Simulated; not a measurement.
**NbW under changes of volume**

One of the cells (16.911 Å³/atom); the others are scaled copies at fixed shape and fractional positions:

```
CELL_PARAMETERS angstrom
1.61743 -2.27363 0.00000
1.61743 2.27363 0.00000
0.00000 0.00000 4.59849
ATOMIC_POSITIONS crystal
W 0.50000 0.50000 0.50000
Nb 0.00000 0.00000 0.00000
```

The cell comes from a database or a generator and needn't be the stable form of this composition.

```yaml
Program: an electronic-structure code
Functional: r2SCAN
Potentials_or_basis: built-in PAW
Cutoff: "500 eV (not typed: the program's choice for these potentials)"
k_mesh: 10 × 10 × 6
Occupations: fermi-dirac, width 0.05 eV
Spin: no spin polarisation
```

```tsv
volume (Å³/atom)	energy over the lowest point (meV/atom)	pressure (GPa)
15.896	35.30	14.3
16.234	?	?
16.572	0.42	2.8
16.911	0.00	-2.1
17.249	9.44	-6.6
17.587	27.77	-10.6
17.925	54.15	-14.2
```

**Question.** What does the run at 16.234 Å³/atom give?

**Answer.** Energy over the lowest point 11.76 meV/atom; pressure 8.2 GPa.

Worked out: A Birch-Murnaghan fit of order 3 (a polynomial in V^(-2/3)) to the other rows has its minimum at 16.75 Å³/atom with B0 = V·E''(V) = 243 GPa and B' = 4.1 at fixed shape and positions, which overstates the stiffness. It gives 11.80 meV/atom at 16.234 Å³/atom, against the run's 11.76, and -dE/dV = 8.2 GPa, against 8.2.

Energies are extrapolated to zero smearing.

Caveats: the PAW data sets come from PBE, with cores solved anew for the run's functional, which leaves a small shift of forces and pressure.

Cost: 7 timed runs behind this (r2SCAN single point; inputs of 2 atoms) took 2.7 to 4.5 s of wall time each (median 3.7 s), on 2 threads of Intel Xeon 6975P-C (Granite Rapids). Launch command: `dft run input.yaml --threads 2 --pin off --max-ram 5632MiB --backend cpu --events-out ev --progress --plain --runs-dir out`. The hosts were shared, and the program was a development build.
